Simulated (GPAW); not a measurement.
# TiRu (Pm-3m) in GPAW: further runs

Aim: see how the results for TiRu move with the level of theory and the settings. Levels: PBE, PBE+D3, PBE+D3(BJ). Tasks: phonons.

All numbers are computed with GPAW 26.7.0; they aren't measurements. Logs are shortened: lines on timing, memory, paths and dates and some standing lists are left out, and cuts for length are marked. The log counts tension as positive stress, the text compression.

## 1. Starting point

Symmetry: Pm-3m, No. 221, cubic system. The conventional cell has a = 3.067 Å, b = 3.067 Å, c = 3.067 Å, α = 90.00°, β = 90.00°, γ = 90.00°. Around Ru (site symmetry m-3m) lie 8 Ti at 2.66 Å. Ti (site symmetry m-3m) is surrounded by 8 Ru at 2.66 Å.

## 2. Phonons, PBE

Input file run.py:

```python
import json
import numpy as np
from ase import Atoms
from ase.constraints import FixSymmetry
from ase.filters import FrechetCellFilter
from ase.io import read, write
from ase.optimize import BFGS
from phonopy import Phonopy
from phonopy.structure.atoms import PhonopyAtoms
from gpaw import GPAW, PW

atoms = read('TiRu.xyz')

calc = GPAW(mode=PW(600),
            xc='PBE',
            kpts={'size': (9, 9, 9), 'gamma': True},
            occupations={'name': 'fermi-dirac', 'width': 0.05},
            nbands=27,
            convergence={'density': 1e-06, 'eigenstates': 1e-09},
            maxiter=150,
            txt='gpaw.txt')
atoms.calc = calc
atoms.set_constraint(FixSymmetry(atoms))
BFGS(FrechetCellFilter(atoms), trajectory='relax.traj', logfile='-').run(fmax=0.005, steps=40)
atoms.set_constraint()
energy = atoms.get_potential_energy()
forces = atoms.get_forces()
stress = atoms.get_stress()
calc.write('gs.gpw')
write('result.traj', atoms)
print('Cell:', atoms.cell.cellpar().round(4))
print(atoms.get_scaled_positions().round(5))

def force_constants(scale):
    unit = PhonopyAtoms(symbols=atoms.get_chemical_symbols(), cell=atoms.cell[:] * scale**(1 / 3),
                        scaled_positions=atoms.get_scaled_positions())
    ph = Phonopy(unit, supercell_matrix=np.diag([1, 1, 1]), primitive_matrix=np.eye(3), symprec=1e-4)
    ph.generate_displacements(distance=0.03)
    forces = []
    for i, sc in enumerate(ph.supercells_with_displacements):
        a = Atoms(sc.symbols, cell=sc.cell, scaled_positions=sc.scaled_positions, pbc=True)
        c = GPAW(mode=PW(510),
                 xc='PBE',
                 kpts={'size': (9, 9, 9), 'gamma': True},
                 occupations={'name': 'fermi-dirac', 'width': 0.05},
                 nbands=27,
                 convergence={'density': 1e-06, 'eigenstates': 1e-09},
                 maxiter=150,
                 txt=f'disp-{scale:.3f}-{i:02d}.txt')
        a.calc = c
        f = a.get_forces()
        forces.append(f - f.mean(axis=0))
        print(f'displacement {i}: drift', f.mean(axis=0).round(5), flush=True)
    ph.forces = forces
    ph.produce_force_constants()
    ph.symmetrize_force_constants()
    return ph

qpoints = [[0.0, 0.0, 0.0]]
results = {}
for scale in [1.0]:
    ph = force_constants(scale)
    ph.run_qpoints(qpoints)
    nu = ph.qpoints.frequencies * 33.35641  # THz to cm^-1
    results[f'{scale:.3f}'] = nu.tolist()
    for qp, f in zip(qpoints, nu):
        print(scale, np.round(qp, 4), f.round(2))
json.dump(results, open('phonons.json', 'w'))
```

Input file TiRu.xyz:

```xyz
2
Lattice="3.0670000000 0.0000000000 0.0000000000 0.0000000000 3.0670000000 0.0000000000 0.0000000000 0.0000000000 3.0670000000" Properties=species:S:1:pos:R:3 pbc="T T T"
Ru     0.0000000000      0.0000000000      0.0000000000
Ti     1.5335000000      1.5335000000      1.5335000000
```

Potentials or basis: GPAW PAW data sets (gpaw-data 1.2.1), pw.

Run with:

```console
$ OMP_NUM_THREADS=1 python run.py
```

gpaw.txt:

```text
__  _  _
 | _ |_)|_||  |
 |__||  | ||/\| - 26.7.0

Input parameters:
  mode=PW(ecut=600.0),
  convergence={'density': 1e-06, 'eigenstates': 1e-09},
  kpts=MonkhorstPack(size=(9, 9, 9), gamma=True),
  maxiter=150,
  nbands=27,
  occupations=Occupations(name='fermi-dirac', width=0.05),
  xc=XC(name='PBE')

Diagonalizing LCAO Hamiltonian
Converting LCAO to pw mode
   .-------.
  /|       |
 * |       |
 | |  Ti   |
 | .-------.
 |/       /
 Ru------*

Atoms  # Å, Bohr magnetons
|   | symbol |        x |        y |        z |    initial magnetic moments |
|---|--------|----------|----------|----------|-----------------------------|
| 0 |     Ru | 0.000000 | 0.000000 | 0.000000 | ( 0.0000,  0.0000,  0.0000) |
| 1 |     Ti | 1.533500 | 1.533500 | 1.533500 | ( 0.0000,  0.0000,  0.0000) |

Unit cell  # Å
| periodic |        x |        y |        z |  lengths |    angles |
|----------|----------|----------|----------|----------|-----------|
|      yes | 3.067000 | 0.000000 | 0.000000 | 3.067000 | 90.000000 |
|      yes | 0.000000 | 3.067000 | 0.000000 | 3.067000 | 90.000000 |
|      yes | 0.000000 | 0.000000 | 3.067000 | 3.067000 | 90.000000 |

Number of symmetries: 48
Symmetry operations  # r_c * U_cc + t_c -> r_c
|    | kind |            matrix            |
|----|------|------------------------------|
|  0 |  E   |  1, 0, 0,  0, 1, 0,  0, 0, 1 |
|  1 |  σ   |  1, 0, 0,  0, 1, 0,  0, 0,-1 |
|  2 |  σ   |  1, 0, 0,  0, 0, 1,  0, 1, 0 |
|  3 |  C4  |  1, 0, 0,  0, 0, 1,  0,-1, 0 |
|  4 |  C4  |  1, 0, 0,  0, 0,-1,  0, 1, 0 |
|  5 |  σ   |  1, 0, 0,  0, 0,-1,  0,-1, 0 |
|  6 |  σ   |  1, 0, 0,  0,-1, 0,  0, 0, 1 |
|  7 |  C2  |  1, 0, 0,  0,-1, 0,  0, 0,-1 |
|  8 |  σ   |  0, 1, 0,  1, 0, 0,  0, 0, 1 |
|  9 |  C2  |  0, 1, 0,  1, 0, 0,  0, 0,-1 |
| 10 |  C3  |  0, 1, 0,  0, 0, 1,  1, 0, 0 |
| 11 |  S6  |  0, 1, 0,  0, 0, 1, -1, 0, 0 |
| 12 |  S6  |  0, 1, 0,  0, 0,-1,  1, 0, 0 |
| 13 |  C3  |  0, 1, 0,  0, 0,-1, -1, 0, 0 |
| 14 |  C4  |  0, 1, 0, -1, 0, 0,  0, 0, 1 |
| 15 |  S4  |  0, 1, 0, -1, 0, 0,  0, 0,-1 |
| 16 |  C3  |  0, 0, 1,  1, 0, 0,  0, 1, 0 |
| 17 |  S6  |  0, 0, 1,  1, 0, 0,  0,-1, 0 |
| 18 |  σ   |  0, 0, 1,  0, 1, 0,  1, 0, 0 |
| 19 |  C4  |  0, 0, 1,  0, 1, 0, -1, 0, 0 |
| 20 |  C2  |  0, 0, 1,  0,-1, 0,  1, 0, 0 |
| 21 |  S4  |  0, 0, 1,  0,-1, 0, -1, 0, 0 |
[... 159 lines left out ...]
SCF iterations
|iter     | |      energy | eigst |  dens |
|---------|-|-------------|-------|-------|
|iter:   1| |  -19.158471 | +0.13 |       |
|iter:   2| |  -18.586390 | -2.42 | -1.05 |
|iter:   3| |  -17.786299 | -1.96 | -1.13 |
|iter:   4| |  -17.595590 | -2.17 | -1.44 |
|iter:   5| |  -17.596866 | -4.13 | -2.03 |
|iter:   6| |  -17.598156c| -3.68 | -2.22 |
|iter:   7| |  -17.598184c| -5.94 | -3.56 |
|iter:   8| |  -17.598183c| -6.83 | -3.77 |
|iter:   9| |  -17.598185c| -8.05 | -4.47 |
|iter:  10| |  -17.598185c|-10.03c| -5.36 |
|iter:  11| |  -17.598185c| -9.48c| -5.76 |
|iter:  12| |  -17.598185c|-10.70c| -7.21c|

Converged in 12 steps
Energy contributions relative to reference atoms: (reference = -146469.139265)

Energy contributions:
  Kinetic:           5.099601
  Coulomb:          -9.122502
  Zero:             -0.077443
  External:          0.000000
  Xc:              -13.496489
  Entropy:          -0.002702
  Spinorbit:         0.000000
  ----------------------------
  Free energy:     -17.599535
  Extrapolated:    -17.598185

dipole moment: (-10.700482, -10.700482, -10.700482)  # |e|*Ang
[... 26 lines left out ...]
No gap
No difference between direct/indirect transitions

Stress tensor  # eV/Ang^3
|         x |         y |         z |
|-----------|-----------|-----------|
| -0.019311 | -0.000000 |  0.000000 |
| -0.000000 | -0.019311 |  0.000000 |
|  0.000000 |  0.000000 | -0.019311 |

Forces  # eV/Ang
|        x |        y |        z |
|----------|----------|----------|
| -0.00000 | -0.00000 | -0.00000 |  # Ru   0
|  0.00000 |  0.00000 |  0.00000 |  # Ti   1

Interpolating wave functions to new cell
   .-------.
  /|       |
 * |       |
 | |  Ti   |
 | .-------.
 |/       /
 Ru------*

Atoms  # Å, Bohr magnetons
|   | symbol |        x |        y |        z |    initial magnetic moments |
|---|--------|----------|----------|----------|-----------------------------|
| 0 |     Ru | 0.000000 | 0.000000 | 0.000000 | ( 0.0000,  0.0000,  0.0000) |
| 1 |     Ti | 1.536554 | 1.536554 | 1.536554 | ( 0.0000,  0.0000,  0.0000) |

Unit cell  # Å
| periodic |        x |        y |        z |  lengths |    angles |
|----------|----------|----------|----------|----------|-----------|
|      yes | 3.073108 | 0.000000 | 0.000000 | 3.073108 | 90.000000 |
|      yes | 0.000000 | 3.073108 | 0.000000 | 3.073108 | 90.000000 |
|      yes | 0.000000 | 0.000000 | 3.073108 | 3.073108 | 90.000000 |

Number of symmetries: 48
Symmetry operations  # r_c * U_cc + t_c -> r_c
|    | kind |            matrix            |
|----|------|------------------------------|
|  0 |  E   |  1, 0, 0,  0, 1, 0,  0, 0, 1 |
|  1 |  σ   |  1, 0, 0,  0, 1, 0,  0, 0,-1 |
|  2 |  σ   |  1, 0, 0,  0, 0, 1,  0, 1, 0 |
|  3 |  C4  |  1, 0, 0,  0, 0, 1,  0,-1, 0 |
|  4 |  C4  |  1, 0, 0,  0, 0,-1,  0, 1, 0 |
|  5 |  σ   |  1, 0, 0,  0, 0,-1,  0,-1, 0 |
|  6 |  σ   |  1, 0, 0,  0,-1, 0,  0, 0, 1 |
|  7 |  C2  |  1, 0, 0,  0,-1, 0,  0, 0,-1 |
|  8 |  σ   |  0, 1, 0,  1, 0, 0,  0, 0, 1 |
|  9 |  C2  |  0, 1, 0,  1, 0, 0,  0, 0,-1 |
| 10 |  C3  |  0, 1, 0,  0, 0, 1,  1, 0, 0 |
| 11 |  S6  |  0, 1, 0,  0, 0, 1, -1, 0, 0 |
| 12 |  S6  |  0, 1, 0,  0, 0,-1,  1, 0, 0 |
| 13 |  C3  |  0, 1, 0,  0, 0,-1, -1, 0, 0 |
| 14 |  C4  |  0, 1, 0, -1, 0, 0,  0, 0, 1 |
| 15 |  S4  |  0, 1, 0, -1, 0, 0,  0, 0,-1 |
| 16 |  C3  |  0, 0, 1,  1, 0, 0,  0, 1, 0 |
| 17 |  S6  |  0, 0, 1,  1, 0, 0,  0,-1, 0 |
| 18 |  σ   |  0, 0, 1,  0, 1, 0,  1, 0, 0 |
| 19 |  C4  |  0, 0, 1,  0, 1, 0, -1, 0, 0 |
| 20 |  C2  |  0, 0, 1,  0,-1, 0,  1, 0, 0 |
| 21 |  S4  |  0, 0, 1,  0,-1, 0, -1, 0, 0 |
[... 214 lines left out ...]
No gap
No difference between direct/indirect transitions

Stress tensor  # eV/Ang^3
|         x |         y |         z |
|-----------|-----------|-----------|
| -0.010865 |  0.000000 |  0.000000 |
|  0.000000 | -0.010865 |  0.000000 |
|  0.000000 |  0.000000 | -0.010865 |

Forces  # eV/Ang
|        x |        y |        z |
|----------|----------|----------|
|  0.00000 |  0.00000 |  0.00000 |  # Ru   0
| -0.00000 | -0.00000 | -0.00000 |  # Ti   1

Interpolating wave functions to new cell

            Ti

       Ru

Atoms  # Å, Bohr magnetons
|   | symbol |        x |        y |        z |    initial magnetic moments |
|---|--------|----------|----------|----------|-----------------------------|
| 0 |     Ru | 0.000000 | 0.000000 | 0.000000 | ( 0.0000,  0.0000,  0.0000) |
| 1 |     Ti | 1.540547 | 1.540547 | 1.540547 | ( 0.0000,  0.0000,  0.0000) |

Unit cell  # Å
| periodic |        x |        y |         z |  lengths |    angles |
|----------|----------|----------|-----------|----------|-----------|
|      yes | 3.081093 | 0.000000 |  0.000000 | 3.081093 | 90.000000 |
|      yes | 0.000000 | 3.081093 | -0.000000 | 3.081093 | 90.000000 |
|      yes | 0.000000 | 0.000000 |  3.081093 | 3.081093 | 90.000000 |

Number of symmetries: 48
Symmetry operations  # r_c * U_cc + t_c -> r_c
|    | kind |            matrix            |
|----|------|------------------------------|
|  0 |  E   |  1, 0, 0,  0, 1, 0,  0, 0, 1 |
|  1 |  σ   |  1, 0, 0,  0, 1, 0,  0, 0,-1 |
|  2 |  σ   |  1, 0, 0,  0, 0, 1,  0, 1, 0 |
|  3 |  C4  |  1, 0, 0,  0, 0, 1,  0,-1, 0 |
|  4 |  C4  |  1, 0, 0,  0, 0,-1,  0, 1, 0 |
|  5 |  σ   |  1, 0, 0,  0, 0,-1,  0,-1, 0 |
|  6 |  σ   |  1, 0, 0,  0,-1, 0,  0, 0, 1 |
|  7 |  C2  |  1, 0, 0,  0,-1, 0,  0, 0,-1 |
|  8 |  σ   |  0, 1, 0,  1, 0, 0,  0, 0, 1 |
|  9 |  C2  |  0, 1, 0,  1, 0, 0,  0, 0,-1 |
| 10 |  C3  |  0, 1, 0,  0, 0, 1,  1, 0, 0 |
| 11 |  S6  |  0, 1, 0,  0, 0, 1, -1, 0, 0 |
| 12 |  S6  |  0, 1, 0,  0, 0,-1,  1, 0, 0 |
| 13 |  C3  |  0, 1, 0,  0, 0,-1, -1, 0, 0 |
| 14 |  C4  |  0, 1, 0, -1, 0, 0,  0, 0, 1 |
| 15 |  S4  |  0, 1, 0, -1, 0, 0,  0, 0,-1 |
| 16 |  C3  |  0, 0, 1,  1, 0, 0,  0, 1, 0 |
| 17 |  S6  |  0, 0, 1,  1, 0, 0,  0,-1, 0 |
| 18 |  σ   |  0, 0, 1,  0, 1, 0,  1, 0, 0 |
| 19 |  C4  |  0, 0, 1,  0, 1, 0, -1, 0, 0 |
| 20 |  C2  |  0, 0, 1,  0,-1, 0,  1, 0, 0 |
| 21 |  S4  |  0, 0, 1,  0,-1, 0, -1, 0, 0 |
[... 214 lines left out ...]
No gap
No difference between direct/indirect transitions

Stress tensor  # eV/Ang^3
|         x |         y |         z |
|-----------|-----------|-----------|
| -0.000173 |  0.000000 |  0.000000 |
|  0.000000 | -0.000173 |  0.000000 |
|  0.000000 |  0.000000 | -0.000173 |

Forces  # eV/Ang
|        x |        y |       z |
|----------|----------|---------|
|  0.00000 | -0.00000 | 0.00000 |  # Ru   0
| -0.00000 | -0.00000 | 0.00000 |  # Ti   1

# Writing to gs.gpw (mode='')
```

It took 1.8 min on 1 thread of Arm Neoverse V2, shared host; peak memory 0.29 GiB.

What came out:

```yaml
Free_energy: -17.6052 eV
Relaxed_volume: 14.62 Å³/atom
Relaxed_cell: a = 3.081 Å, b = 3.081 Å, c = 3.081 Å, α = 90.00°, β = 90.00°, γ = 90.00°
Space_group_after_relaxing_to_0.05_Å: Pm-3m (No. 221)
Pressure_after_relaxing: 0.0 GPa
Band_gap_on_the_k_mesh: none (metal or under the smearing width)
Highest_phonon_frequency_at_Γ: 215 cm⁻¹
```

Final structure:
```
Ru Ti
1.0
     3.08109    0.00000    0.00000
     0.00000    3.08109    0.00000
     0.00000    0.00000    3.08109
Ru Ti
1 1
Cartesian
  0.0000 0.0000 0.0000
  1.5405 1.5405 1.5405
```

Levels at points of the mesh, in eV from the Fermi level:
```csv
k point,band 10,band 11,band 12,band 13,band 14,band 15,band 16,band 17,band 18,band 19
"(0.00, 0.00, 0.00)",-4.78,-4.78,-1.42,-1.42,-1.42,1.52,1.52,3.20,3.20,3.20
```

Phonon frequencies in cm⁻¹ (negative: imaginary):
```csv
q point,frequencies
"(0.000, 0.000, 0.000)",0 0 0 215 215 215
```

Caveat: the cutoff is short for stress and forces, so pressures can be off by a GPa or more.

(Part 1 of 3 ends here.)
